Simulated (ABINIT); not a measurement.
The system is LuN.

```
Lu N
1.0
     0.00000    2.38300    2.38300
     2.38300    0.00000    2.38300
     2.38300    2.38300    0.00000
Lu N
1 1
Direct
  0.00000 0.00000 0.00000
  0.50000 0.50000 0.50000
```

Base run:

- Program: ABINIT 10.8.3 (patched build)
- Functional: BLYP
- Potentials or basis: JTH PAW PBE v2.0
- Cutoff: 844 eV
- k mesh: 10 × 10 × 10
- Occupations: fermi-dirac, width 0.05 eV
- Spin: no spin polarisation

Its results: band gap on the k mesh none (metal or under the smearing width); pressure 8.4 GPa.

After a change of settings the same cell gave: band gap on the k mesh none (metal or under the smearing width); pressure 2.1 GPa. Which change was it?
A. functional from BLYP to LDA
B. functional from BLYP to WC
C. functional from BLYP to revPBE
D. functional from BLYP to PW91

D.

PW91 binds more tightly than BLYP, so the same cell stands under less pressure.

Caveats: the PAW data sets were made with another functional, which shifts forces and pressure a little.

Runs at the PBE level aren't shown here.

Cost: 8 timed runs behind this (inputs of 2 atoms) took 1.9 to 3.5 min of wall time each (median 2.5 min), on one thread of Intel Xeon Platinum 8488C (Sapphire Rapids). The hosts were shared, so the times are rough.
